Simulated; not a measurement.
# BN (P6_3/mmc): displacement scan with seeded SCF runs

The task is a displacement scan with seeded SCF runs, for BN (P6_3/mmc).

The COD entry's cell or inner coordinates are ideal or old and differ from later refinements, so a difference from it is no clean test against experiment.

Program: an electronic-structure code through its Python package. Level of theory: DFT PBE, plane waves, PAW. These are calculated values, not measurements.

**1. Starting point**

The structure is hexagonal, space group P6_3/mmc (No. 194). The conventional cell has a = 2.498 Å, b = 2.498 Å, c = 6.636 Å, α = 90.00°, β = 90.00°, γ = 120.00°. B (site symmetry -6m2) has 3 N at 1.44 Å as nearest neighbours. N (site symmetry -6m2) is surrounded by 3 B at 1.44 Å.

The script holds or builds the structure itself.

**2. Script**

File walk_bn.py:

```python
# -*- coding: utf-8 -*-
"""A displacement scan in BN with warm starts."""

import dft as az
import numpy as np

vectors = np.array([
    [2.49824, 0.0, 0.0],
    [-1.24912, 2.163539, 0.0],
    [0.0, 0.0, 6.6357],
])
structure = (
    az.Lattice.of(vectors)
    .atom("B", (1 / 3, 2 / 3, 0.25))
    .atom("B", (2 / 3, 1 / 3, 0.75))
    .atom("N", (1 / 3, 2 / 3, 0.75))
    .atom("N", (2 / 3, 1 / 3, 0.25))
)

start = np.array(structure.resolved().sites[1].position)
previous, rows = None, []
for step in range(6):
    target = start + step * 0.01 * np.eye(3)[1]
    model = (
        structure.move(1, to=target).calculation()
        .functional("pbe")
        .kpoints(7, 7, 3, center="gamma")
        .occupations("Fermi-Dirac", width=0.01)
        .forces()
    )
    session = model.session()
    if previous is not None:
        session.seed_next_step(previous)
    previous = session.plan(retain="density").execute()
    report = previous.report
    shift = float(np.linalg.norm((target - start) @ np.array(report["lattice"]["cell_ang"])))
    rows.append((step, shift, report["lagrangian_ev"], float(np.linalg.norm(report["forces_ev_ang"][1])), report["n_iterations"], report["n_symmetry_ops"]))
rows = [(row[0], row[1], 1000 * (row[2] - rows[0][2]), *row[3:]) for row in rows]
lines = [",".join(["step", "moved A", "dE meV", "force on it eV/A", "iterations", "symmetry operations"])] + [",".join(f"{v:.4f}" if isinstance(v, float) else str(v) for v in row) for row in rows]
print("\n".join(lines))
with open("walk.csv", "w") as handle:
    handle.write("\n".join(lines) + "\n")
```

**3. Running it**

Started as:

```bash
python walk_bn.py
```

Without the output at hand: what should come out? Wanted: range of energy; lowest point, shift of atom 2 from run 1.

**Answer**, as computed:

| quantity | value |
| --- | --- |
| runs compared | 6 |
| range of energy | 82.96 meV/atom |
| lowest point, shift of atom 2 from run 1 (Å) | 0.000 |

The lowest point is at the first value of the scan; the highest lies 83.0 meV/atom above it. Of the deposited cell: the entry's cell lengths or inner coordinates differ somewhat from later room-temperature determinations. The first step keeps the crystal's symmetry; the moved atom lowers it.

**Sources of the measured values.**

Q: Is the gap direct or indirect, and at what energy does it appear?

A: In bulk crystals it is indirect. Photoluminescence at 8 K from crystals grown at high pressure and temperature shows phonon-assisted lines at 5.76, 5.79, 5.86 and 5.89 eV, which the authors take as proof of an indirect gap [3]. Reflectance of a bulk crystal at 10 K has a maximum at 6.1 eV, assigned to direct excitons [6]. A film laid down on sapphire by pulsed laser deposition absorbs most strongly near 214 nm at room temperature, and a Tauc plot was read as a direct gap of about 5.95 eV [8]. That reading is doubtful as a band gap, since the Tauc construction assumes band-to-band absorption without excitonic effects and the edge here is strongly excitonic. An exciton lies below the quasiparticle gap of its own kind, direct or indirect, by its binding energy, some tenths of an eV, and the phonon-assisted lines lie lower still by the energy of the emitted phonon.

Q: How wide are the valence bands?

A: Angle-resolved photoemission at 25 K, on a bulk-like flake exfoliated onto Nb-doped TiO₂, gives 6.8 eV for the π band and 19.4 eV for the π and σ bands together [5].

Q: What are the zone-centre phonon frequencies?

A: The high-frequency in-plane E₂g Raman mode lies at 1366.6 ± 0.2 cm⁻¹ as a mean over six bulk crystals [1], and at 1365.46 ± 0.04 cm⁻¹ in a floating-zone crystal of natural isotopic composition at 295 K [2]. The difference of 1.1 cm⁻¹ exceeds both stated errors and may come from spectrometer calibration. The interlayer shear mode of the same floating-zone crystal is at 51.78 ± 0.09 cm⁻¹ [2]. The infrared-active in-plane E₁u TO mode, fitted to room-temperature reflectance of three epitaxial films on sapphire between 8 and 60 nm thick, falls between 1367.15 and 1368.66 cm⁻¹ [7]; strain may contribute to this spread.

Q: How strongly do the layers bind?

A: Force microscopy on small mesas in ambient air at room temperature gives a cohesion energy of 0.326 ± 0.026 J/m² when the layers are pulled apart and 0.372 ± 0.015 J/m² when they are sheared [4]. The authors suggest that a little friction raises the shear result [4]. The first value is therefore the better one to set beside a calculated interlayer binding energy.

Q: What does pressure do?

A: Earlier work quoted in [3] found that the absorption edge moves down by 36 ± 1 meV/GPa up to 2.3 GPa. Other earlier measurements, also quoted there, show the high- and low-frequency E₂g modes rising by about 4 and 5 cm⁻¹/GPa between 0 and 11 GPa, and place the change to wurtzite BN near 13 GPa [3]. That pressure probably marks a kinetic onset on compression, so it is not a test of the enthalpy crossing between the two phases.

Sources

[1] "Raman Signature and Phonon Dispersion of Atomically Thin Boron Nitride" (2020, arXiv:2008.01656)
[2] "Growth of hexagonal BN crystals by traveling-solvent floating zone" (2024, arXiv:2412.17195)
[3] "Spontaneous emission of color centers at 4eV in hexagonal boron nitride under hydrostatic pressure" (2019, arXiv:1905.07985)
[4] "Direct measurements of interfacial adhesion in 2D materials and van der Waals heterostructures in ambient air" (2020, doi:10.1038/s41467-020-19411-7)
[5] "Electronic Structure of Exfoliated and Epitaxial Hexagonal Boron Nitride" (2018, arXiv:1807.11252)
[6] "Direct band-gap crossover in epitaxial monolayer boron nitride" (2019, doi:10.1038/s41467-019-10610-5)
[7] "Temperature induced giant shift of phonon energy in epitaxial boron nitride layers" (2022, arXiv:2204.12905)
[8] "Unidirectional domain growth of hexagonal boron nitride thin films" (2022, arXiv:2208.09469)

Cost: 7 timed runs behind this (inputs of 4 atoms) took 0.58 to 11 s of wall time each (median 2 s), on one thread of Arm Neoverse V1. The hosts were shared, and the program was a development build.
